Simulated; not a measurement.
**Phonons of ScTe (P6_3/mmc)**

```
Sc Te
1.0
     4.03515    0.00000    0.00000
    -2.01758    3.49455    0.00000
     0.00000    0.00000    6.96631
Sc Te
2 2
Direct
  0.00000 0.00000 0.00000
  0.00000 0.00000 0.50000
  0.33333 0.66667 0.25000
  0.66667 0.33333 0.75000
```

Conventional cell: a = 4.035 Å, b = 4.035 Å, c = 6.966 Å, α = 90.00°, β = 90.00°, γ = 120.00°. Sc (atom 1) is surrounded by 6 Te at 2.91 Å. Te (atom 3) has 6 Sc at 2.91 Å as nearest neighbours.

Computed, not measured; unless marked otherwise by PBEsol, all-electron LAPW, scalar-relativistic. k mesh 8×8×4, Fermi-Dirac smearing of 0.100 eV, basis error target 1 meV/atom. The cell was relaxed by PAW under this functional.

Atoms are displaced by 0.01 Å in the primitive cell, which gives the zone-centre modes alone. Negative values stand for unstable modes.

Task: Is the structure dynamically stable at these wave vectors?

Result: Yes, no mode is unstable there; wave vectors off this mesh aren't tested.

Task: How do the optical zone-centre modes decompose, and which are active?

Result: Point group 6/mmm: Γ_opt = E2g + B1g + E2u + A2u + E1u + B2u.

| label | THz | activity | mostly |
| --- | --- | --- | --- |
| E2g | 3.57 | Raman | Te (100 %) |
| B1g | 4.23 | silent | Te (100 %) |
| E2u | 5.90 | silent | Sc (100 %) |
| A2u | 6.34 | IR | Sc (74 %) |
| E1u | 6.44 | IR | Sc (74 %) |
| B2u | 7.02 | silent | Sc (100 %) |

In a metal the activity is that of symmetry alone; free carriers screen the infrared modes.

Task: How well do frozen-core PAW files reproduce these all-electron values?

Result: With a cutoff of 420 eV and displacements of 0.0025 Å, the r.m.s. difference over the modes is 0.0 cm⁻¹; the largest difference is 211.4 (PAW) against 211.5 cm⁻¹ (LAPW).

Task: The cell is scaled evenly to 96.267 and 100.197 Å³ (from 98.232), with free atoms relaxed and the shape held, so these aren't the values under hydrostatic pressure. What are the mode Grüneisen parameters γ = −d ln ω/d ln V?

Result: For the highest mode, 243.5 cm⁻¹ in the small cell and 224.9 in the large one give γ ≈ 1.99. From the change of the dynamical matrix on each mode:

```json
{"point": "Gamma", "cm⁻¹": "119.1", "γ": "1.60"}
{"point": "Gamma", "cm⁻¹": "141.1", "γ": "1.57"}
{"point": "Gamma", "cm⁻¹": "196.7", "γ": "1.83"}
{"point": "Gamma", "cm⁻¹": "211.5", "γ": "2.25"}
{"point": "Gamma", "cm⁻¹": "214.8", "γ": "1.79"}
{"point": "Gamma", "cm⁻¹": "234.1", "γ": "1.99"}
```

Limits of these numbers: responses of metals move with mesh and smearing; zone-boundary modes aren't tested; the frozen-core PAW files of the compared runs were fitted under PBE, their cores solved anew for this functional.

Time and hardware: of two of the runs behind this (PBEsol phonon), the shorter took 58 s of wall time and the longer 4.8 min, on one thread of Intel Xeon Platinum 8488C (Sapphire Rapids). Launch command: `dft run input.yaml --threads 1 --pin off --max-ram 3072MiB --backend cpu --events-out ev --progress --plain --runs-dir out`. The hosts were shared, and the program was a development build.
